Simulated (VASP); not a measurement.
A run of VASP 6.6.1 is set up as follows.

File INCAR:

```
ALGO = Normal ; EDIFF = 1E-8
ENCUT = 520 ; GGA = PE
ISIF = 2 ; ISMEAR = -1
LASPH = T ; LCHARG = F
LEFG = T ; LREAL = F
LWAVE = F ; NBANDS = 18
NELM = 100 ; PREC = Accurate
SIGMA = 0.05
```

KPOINTS

```
k-points
0
Gamma
  10 10 10
```

Contents of POSCAR:

```
TiPt
1.0
    3.1920000000      0.0000000000      0.0000000000
    0.0000000000      3.1920000000      0.0000000000
    0.0000000000      0.0000000000      3.1920000000
Ti Pt
1 1
Direct
    0.5000000000      0.5000000000      0.5093984962
    0.0000000000      0.0000000000      0.0000000000
```

Potentials or basis: VASP PAW PBE potentials, release 64 (Ti_sv, Pt).

Command:

```sh
$ cat potpaw_PBE.64/Ti_sv/POTCAR potpaw_PBE.64/Pt/POTCAR > POTCAR
$ mpirun -np 1 vasp_std > vasp.out
```

**Question.** Predict the largest force.

**Answer.** 0.072 eV/Å.

**Question.** What does it give for the pressure?

**Answer.** -2.1 GPa.

Forces in eV/Å, atoms in the order of the input:
```
Ti   0.000  0.000 -0.072
Pt   0.000  0.000  0.072
```

Spin-orbit coupling is left out, which matters for the levels of Pt.

Run time: the VASP run behind this (2 atoms in its input) took 46 s on one MPI rank of Intel Xeon Platinum 8259CL (Skylake/Cascade Lake). The host was shared, so the time is rough.
